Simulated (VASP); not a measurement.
# TaS2 (P6_3/mmc) in VASP: single point with HSE06

Aim: the single point of TaS2 with HSE06.

Everything below comes from runs of VASP 6.6.1. Logs are shortened: lines on timing, memory, paths and dates and some standing lists are left out, and cuts for length are marked.

### Step 1. The crystal as given

Symmetry: P6_3/mmc, No. 194, hexagonal system. The conventional cell has a = 3.314 Å, b = 3.314 Å, c = 12.097 Å, α = 90.00°, β = 90.00°, γ = 120.00°. Ta (site symmetry -6m2) has 6 S at 2.47 Å as nearest neighbours. S (site symmetry 3m) has 3 Ta at 2.47 Å as nearest neighbours.

### Step 2. Single point, HSE06, collinear spin, ferromagnetic start

Input file POSCAR:

```
TaS2
1.0
    3.3140005200      0.0000000000      0.0000000000
   -1.6570002600      2.8700086400      0.0000000000
    0.0000000000      0.0000000000     12.0969990500
Ta S
2 4
Direct
    0.0000000000      0.0000000000      0.2500000000
    0.0000000000      0.0000000000      0.7500000000
    0.3333333333      0.6666666667      0.1212000000
    0.6666666667      0.3333333333      0.6212000000
    0.3333333333      0.6666666667      0.3788000000
    0.6666666667      0.3333333333      0.8788000000
```

Input file INCAR.step1:

```
SYSTEM = TaS2
ALGO = Normal ; EDIFF = 1E-5
ENCUT = 450 ; GGA = PE
ISIF = 2 ; ISMEAR = 0
ISPIN = 2 ; LASPH = .TRUE.
LMAXMIX = 4 ; LORBIT = 11
LREAL = .FALSE. ; LWAVE = .TRUE.
MAGMOM = 0.5 0.5 0 0 0 0 ; NBANDS = 36
NELM = 80 ; PREC = Accurate
SIGMA = 0.05
```

Input file INCAR.step2:

```
SYSTEM = TaS2
ALGO = Normal ; EDIFF = 1E-7
ENCUT = 450 ; GGA = PE
HFSCREEN = 0.2 ; ISIF = 2
ISMEAR = 0 ; ISPIN = 2
ISTART = 1 ; LASPH = .TRUE.
LCHARG = .TRUE. ; LELF = .TRUE.
LHFCALC = .TRUE. ; LMAXMIX = 4
LORBIT = 11 ; LREAL = .FALSE.
LVHAR = .TRUE. ; LWAVE = .FALSE.
MAGMOM = 0.5 0.5 0 0 0 0 ; NBANDS = 36
NELM = 80 ; PREC = Accurate
PRECFOCK = Fast ; SIGMA = 0.05
```

Input file KPOINTS:

```
k-points
0
G
  4 4 1
  0 0 0
```

Potentials or basis: VASP PAW PBE potentials, release 64 (Ta_pv, S).

Command:

```
cat potpaw_PBE.64/Ta_pv/POTCAR potpaw_PBE.64/S/POTCAR > POTCAR
cp INCAR.step1 INCAR
mpirun -np 1 vasp_std > vasp.out
cp INCAR.step2 INCAR
mpirun -np 1 vasp_std > vasp.out
```

OUTCAR:

```text
SYSTEM = TaS2
   EDIFF = 1E-7
   ENCUT = 450
   GGA = PE
   HFSCREEN = 0.2
   ISIF = 2
   ISMEAR = 0
   ISPIN = 2
   ISTART = 1
   LASPH = .TRUE.
   LHFCALC = .TRUE.
   LORBIT = 11
   LREAL = .FALSE.
   NELM = 80
   PREC = Accurate
   PRECFOCK = Fast

 ion  position               nearest neighbor table
   1  0.000  0.000  0.250-   3 2.47   5 2.47   3 2.47   5 2.47   3 2.47   5 2.47
   2  0.000  0.000  0.750-   4 2.47   6 2.47   4 2.47   6 2.47   4 2.47   6 2.47
   3  0.333  0.667  0.121-   1 2.47   1 2.47   1 2.47
   4  0.667  0.333  0.621-   2 2.47   2 2.47   2 2.47
   5  0.333  0.667  0.379-   1 2.47   1 2.47   1 2.47
   6  0.667  0.333  0.879-   2 2.47   2 2.47   2 2.47

  LATTYP: Found a hexagonal cell.
 ALAT       =     3.3140005200
 C/A-ratio  =     3.6502707157

  Lattice vectors:

 A1 = (   3.3140005200,   0.0000000000,   0.0000000000)
 A2 = (  -1.6570002600,   2.8700086400,   0.0000000000)
 A3 = (   0.0000000000,   0.0000000000,  12.0969990500)

Analysis of symmetry for initial positions (statically):
=====================================================================
 Subroutine PRICEL returns:
 Original cell was already a primitive cell.

 Routine SETGRP: Setting up the symmetry group for a
 hexagonal supercell.

 Subroutine GETGRP returns: Found 24 space group operations
 (whereof 12 operations were pure point group operations)
 out of a pool of 24 trial point group operations.

The static configuration has the point symmetry D_3d.
 The point group associated with its full space group is D_6h.

Analysis of symmetry for dynamics (positions and initial velocities):
=====================================================================
 Subroutine PRICEL returns:
 Original cell was already a primitive cell.

 Routine SETGRP: Setting up the symmetry group for a
 hexagonal supercell.

 Subroutine GETGRP returns: Found 24 space group operations
 (whereof 12 operations were pure point group operations)
 out of a pool of 24 trial point group operations.

The dynamic configuration has the point symmetry D_3d.
 The point group associated with its full space group is D_6h.

Analysis of structural, dynamic, and magnetic symmetry:
=====================================================================
 Subroutine PRICEL returns:
 Original cell was already a primitive cell.

 Routine SETGRP: Setting up the symmetry group for a
 hexagonal supercell.

 Subroutine GETGRP returns: Found 24 space group operations
 (whereof 12 operations were pure point group operations)
 out of a pool of 24 trial point group operations.

The overall configuration has the point symmetry D_3d.
 The point group associated with its full space group is D_6h.

 Subroutine INISYM returns: Found 24 space group operations
 (whereof 12 operations are pure point group operations),
 and found     1 'primitive' translations

----------------------------------------------------------------------------------------

                                     Primitive cell

  volume of cell :     115.0571

  direct lattice vectors                    reciprocal lattice vectors
     3.314000520  0.000000000  0.000000000     0.301750104  0.174215503  0.000000000
    -1.657000260  2.870008640  0.000000000     0.000000000  0.348431007  0.000000000
     0.000000000  0.000000000 12.096999050     0.000000000  0.000000000  0.082665130

  length of vectors
     3.314000520  3.314000521 12.096999050     0.348431007  0.348431007  0.082665130

  position of ions in fractional coordinates (direct lattice)
     0.000000000  0.000000000  0.250000000
     0.000000000  0.000000000  0.750000000
     0.333333333  0.666666667  0.121200000
     0.666666667  0.333333333  0.621200000
     0.333333333  0.666666667  0.378800000
     0.666666667  0.333333333  0.878800000

  ion indices of the primitive-cell ions
   primitive index   ion index
                 1           1
                 2           2
                 3           3
                 4           4
                 5           5
                 6           6

----------------------------------------------------------------------------------------

 KPOINTS: k-points

Automatic generation of k-mesh.
 Grid dimensions read from file:
 generate k-points for:    4    4    1

 Generating k-lattice:

  Cartesian coordinates                     Fractional coordinates (reciprocal lattice)
     0.075437526  0.043553876  0.000000000     0.250000000  0.000000000  0.000000000
     0.000000000  0.087107752  0.000000000     0.000000000  0.250000000  0.000000000
     0.000000000  0.000000000  0.082665130     0.000000000  0.000000000  1.000000000

  Length of vectors
     0.087107752  0.087107752  0.082665130

  Shift w.r.t. Gamma in fractional coordinates (k-lattice)
     0.000000000  0.000000000  0.000000000

 Subroutine IBZKPT returns following result:
 ===========================================

 Found      4 irreducible k-points:

 Following reciprocal coordinates:
            Coordinates               Weight
  0.000000  0.000000  0.000000      1.000000
  0.250000 -0.000000  0.000000      6.000000
  0.500000 -0.000000  0.000000      3.000000
  0.250000  0.250000  0.000000      6.000000
   k-points           NKPTS =      4   k-points in BZ     NKDIM =     16   number of bands    NBANDS=     36
   number of dos      NEDOS =    301   number of ions     NIONS =      6
   total plane-waves  NPLWV =  48384
   dimension x,y,z NGX =    24 NGY =   24 NGZ =   84
   dimension x,y,z NGXF=    48 NGYF=   48 NGZF=  168
   ions per type =               2   4
   NGX,Y,Z   is equivalent  to a cutoff of  12.04, 12.04, 11.54 a.u.
   NGXF,Y,Z  is equivalent  to a cutoff of  24.08, 24.08, 23.09 a.u.
 SYSTEM =  TaS2
   PREC   = accura    normal or accurate (medium, high low for compatibility)
   ISTART =      1    job   : 0-new  1-cont  2-samecut
   ICHARG =      0    charge: 1-file 2-atom 10-const
   ISPIN  =      2    spin polarized calculation?
   LNONCOLLINEAR =      F non collinear calculations
   LSORBIT =      F    spin-orbit coupling
   LASPH  =      T    aspherical Exc in radial PAW
   ENCUT  =  450.0 eV  33.07 Ry    5.75 a.u.   5.73  5.73 20.92*2*pi/ulx,y,z
   NELM   =     80;   NELMIN=  2; NELMDL=  0     # of ELM steps
   EDIFF  = 0.1E-06   stopping-criterion for ELM
   LREAL  =      F    real-space projection
   EDIFFG = 0.1E-05   stopping-criterion for IOM
   NSW    =      0    number of steps for IOM
   IBRION =     -1    ionic relax: 0-MD 1-quasi-New 2-CG
   NFREE  =      0    steps in history (QN), initial steepest desc. (CG)
   ISIF   =      2    stress and relaxation
   ISYM   =      3    0-nonsym 1-usesym 2-fastsym
   POTIM  = 0.5000    time-step for ionic-motion
   TEBEG  =    0.0;   TEEND  =   0.0 temperature during run
   PSTRESS=    0.0 pullay stress
   NELECT =      46.0000    total number of electrons
   NUPDOWN=      -1.0000    fix difference up-down
   EMIN   =  10.00;   EMAX   =-10.00  energy-range for DOS
   EFERMI =   0.00;   METHOD = LEGACY
   ISMEAR =     0;   SIGMA  =   0.05  broadening in eV -4-tet -1-fermi 0-gaus
   EFERMI_NEDOS =   21; number of points for ismear=-14 and -15
   IALGO  =     38    algorithm
   IMIX   =      1    mixing-type and parameters
     AMIX     =   0.40;   BMIX     =  1.00
     AMIX_MAG =   1.60;   BMIX_MAG =  1.00
  volume/ion in A,a.u.               =      19.18       129.41
  Fermi-wavevector in a.u.,A,eV,Ry     =   1.206025  2.279057 19.789623  1.454496
  Thomas-Fermi vector in A             =   2.341704
   LORBIT       =     11    0 simple, 1 ext, 2 COOP (PROOUT), +10 PAW based schemes
   GGA     = PE    functional components
   LHFCALC =     T    Hartree Fock is set to
   PRECFOCK=fast      Normal, Fast or Accurate (Low or Medium for compatibility)
   ENCUT4O =  -1.0   cutoff for four orbital integrals eV
   NKREDX  =     1    reduce k-point grid by
   NKREDY  =     1    reduce k-point grid by
   NKREDZ  =     1    reduce k-point grid by
   AEXX    =    0.2500 exact exchange contribution
   HFSCREEN=    0.2000 screening length (either q_TF or 0.3 A-1)
   HFSCREENC=   0.2000 screening length for correlation (either q_TF or 0.3 A-1)
   ENCUTFOCK=  -1.0 apply spherical cutoff to Coloumb kernel
   IVDW    =     0    specifies the selected vdW correction
   LEPSILON=     F    determine dielectric tensor
   LRPA    =     F    only Hartree local field effects (RPA)
 spin polarized calculation
 Gauss-broadening in eV      SIGMA  =   0.05
  energy-cutoff  :      450.00
  volume of cell :      115.06
 maximum number of plane-waves:      2504
 NGX is ok and might be reduce to    24
  NGX = 14; NGY = 14; NGZ = 54

 number of electron      45.9999993 magnetization       1.7501494

 Free energy of the ion-electron system (eV)
  ---------------------------------------------------
  ext. energy  EPLUGINS =         0.00000000
  ---------------------------------------------------
  free energy    TOTEN  =       -54.94345439 eV

  energy without entropy =      -54.94104368  energy(sigma->0) =      -54.94224904

 E-fermi :   4.8272     XC(G=0):  -8.6534

 val. band max:        4.8119788349   @ k =   0.5000  -0.0000   0.0000
 cond. band min:       4.9677248921   @ k =   0.0000   0.0000   0.0000
 fundamental gap:      0.1557460572
 Fermi energy:         4.8272062014

 spin component 1

 k-point     1 :       0.0000    0.0000    0.0000
  band No.  band energies     occupation
      1     -32.7048      1.00000
      2     -32.7047      1.00000
      3     -32.5715      1.00000
      4     -32.5715      1.00000
      5     -32.5715      1.00000
      6     -32.5715      1.00000
[... 27 lines left out ...]
     34       9.9363      0.00000
     35      13.2358      0.00000
[... 82 lines left out ...]
      4     -32.7406      1.00000
      5     -32.6343      1.00000
      6     -32.6342      1.00000
[... 27 lines left out ...]
     34      12.1886      0.00000
     35      13.6559      0.00000
 Fermi energy:         4.8272062014

 spin component 2

 k-point     1 :       0.0000    0.0000    0.0000
  band No.  band energies     occupation
      1     -32.2703      1.00000
      2     -32.2700      1.00000
      3     -32.0918      1.00000
      4     -32.0918      1.00000
      5     -32.0918      1.00000
      6     -32.0918      1.00000
[... 27 lines left out ...]
     34      10.7229      0.00000
     35      13.4222      0.00000
[... 82 lines left out ...]
      4     -32.2434      1.00000
      5     -32.1979      1.00000
      6     -32.1973      1.00000
[... 27 lines left out ...]
     34      12.5334      0.00000
     35      13.7649      0.00000
 [bands above 35 left out]

------------------------ aborting loop because EDIFF is reached ----------------------------------------

  FORCE on cell =-STRESS in cart. coord.  units (eV):
  Direction    XX          YY          ZZ          XY          YZ          ZX
  --------------------------------------------------------------------------------------
  -------------------------------------------------------------------------------------
  Total        0.8045950      0.8045950      0.6677071      0.0000000     -0.0000000     -0.0000000
  in kB       11.2040363     11.2040363      9.2978633      0.0000000     -0.0000000     -0.0000000
  external PRESSURE =      10.5686453 kB  Pullay stress =       0.0000000 kB

 VOLUME and BASIS-vectors are now :
 -----------------------------------------------------------------------------
  energy-cutoff  :      450.00
  volume of cell :      115.06
      direct lattice vectors                 reciprocal lattice vectors
     3.314000520  0.000000000  0.000000000     0.301750104  0.174215503  0.000000000
    -1.657000260  2.870008640  0.000000000     0.000000000  0.348431007  0.000000000
     0.000000000  0.000000000 12.096999050     0.000000000  0.000000000  0.082665130

 POSITION                                       TOTAL-FORCE (eV/Angst)
 -----------------------------------------------------------------------------------
      0.00000      0.00000      3.02425        -0.000000      0.000000      0.000000
      0.00000      0.00000      9.07275         0.000000     -0.000000      0.000000
     -0.00000      1.91334      1.46616        -0.000000     -0.000000      0.313571
      1.65700      0.95667      7.51466        -0.000000     -0.000000      0.313571
     -0.00000      1.91334      4.58234         0.000000      0.000000     -0.313571
      1.65700      0.95667     10.63084        -0.000000      0.000000     -0.313571
 -----------------------------------------------------------------------------------
    total drift:                               -0.000000      0.000000     -0.000000

  FREE ENERGIE OF THE ION-ELECTRON SYSTEM (eV)
  ---------------------------------------------------
  free  energy   TOTEN  =       -54.9434543934 eV

  energy  without entropy=      -54.9410436836  energy(sigma->0) =      -54.94224904

 total charge

# of ion       s       p       d       tot
------------------------------------------
    1        0.298   6.229   2.256   8.783
    2        0.298   6.229   2.256   8.783
    3        1.348   2.408   0.000   3.756
    4        1.348   2.408   0.000   3.756
    5        1.348   2.408   0.000   3.756
    6        1.348   2.408   0.000   3.756
--------------------------------------------------
tot          5.987  22.091   4.512  32.590

 magnetization (x)

# of ion       s       p       d       tot
------------------------------------------
    1        0.010   0.017   0.514   0.541
    2        0.010   0.017   0.514   0.541
    3        0.001   0.002   0.000   0.003
    4        0.001   0.002   0.000   0.003
    5        0.001   0.002   0.000   0.003
    6        0.001   0.002   0.000   0.003
--------------------------------------------------
tot          0.023   0.042   1.028   1.094
```

It took 15 min on 1 thread of Intel Xeon Platinum 8259CL at 2.50GHz (Skylake/Cascade Lake), shared host; peak memory 0.36 GiB.

What came out:

| Quantity | Value |
| --- | --- |
| Free energy | -54.9435 eV |
| Pressure | 1.1 GPa |
| Largest force | 0.314 eV/Å |
| Band gap on the k mesh | none (metal or under the smearing width) |
| Net moment | 1.75 μB per cell |
| Site moments | Ta +0.54; S +0.00 μB |
| Valence electrons inside the program's atomic spheres | Ta 8.78; S 3.76 |

Forces on the atoms (eV/Å):
```
Ta   0.000  0.000  0.000
Ta   0.000  0.000  0.000
S    0.000  0.000  0.314
S    0.000  0.000  0.314
S    0.000  0.000 -0.314
S    0.000  0.000 -0.314
```

Stress tensor (GPa, compression positive):
```
1.12 0.00 0.00
0.00 1.12 0.00
0.00 0.00 0.93
```

Caveat: the k mesh is coarse (spacing up to 0.55 Å⁻¹), so the values aren't converged, least of all with exact exchange; the PAW data sets were made with another functional, which shifts forces and pressure a little; this functional lacks dispersion, which binds the layers, so the pressure and a relaxed spacing across them are unreliable. The run has no spin-orbit coupling, so splittings on Ta are missing.
